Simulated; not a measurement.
Runs of the program on CuTe. The structure is orthorhombic, space group Pmmn (No. 59). The conventional cell has a = 3.155 Å, b = 4.092 Å, c = 6.956 Å, α = 90.00°, β = 90.00°, γ = 90.00°. Te (site symmetry mm2) is surrounded by 4 Cu at 2.60 to 2.76 Å. Cu (site symmetry mm2) has 4 Te at 2.60 to 2.76 Å and 4 Cu at 2.67 Å as nearest neighbours.

```tsv
level	U	gap on the mesh (eV)	pressure (GPa)	largest force (eV/Å)
PBEsol+U	Cu d U = 6 eV	none	-1.7	(a)
PBEsol+U	Cu d U = 8 eV	none	(b)	0.12
PBEsol+U	Cu d U = 4 eV	none	-2.1	0.14
PBEsol+U	Cu d U = 2 eV	none	-2.5	0.21
PBEsol	-	none	-2.7	0.28
```

Alike in all rows: task density of states; potentials or basis all-electron LAPW, scalar-relativistic; no spin polarisation; cell as given; k mesh 8 × 7 × 4; cutoff (eV) 269; smearing fermi-dirac 0.05 eV; basis error allowed 0.002 eV/atom.

Task: Estimate the missing entries.

Result: (a) 0.13; (b) -1.3.

Caveats: this functional lacks dispersion, which binds the layers, so the pressure and a relaxed spacing across them are unreliable; U is the effective U less J, on atomic orbitals that reach past the spheres (some runs); U without spin polarisation on a metal has little footing (some runs); the U is typed as a test and isn't derived for this compound (some runs).

A k mesh can miss the band edges, and the runs leave out spin-orbit coupling on Te.

A gap of «none» marks a metal or a gap under the smearing width.

Time and hardware: 5 timed runs behind this (inputs of 4 atoms) took 75 to 94 s of wall time each (median 89 s), on 2 threads of Intel Xeon at 2.5 GHz (Skylake/Cascade Lake). Launch command: `dft run input.yaml --threads 2 --pin off --max-ram 8192MiB --backend cpu --events-out ev --progress --plain --runs-dir out`. The hosts were shared, and the program was a development build.
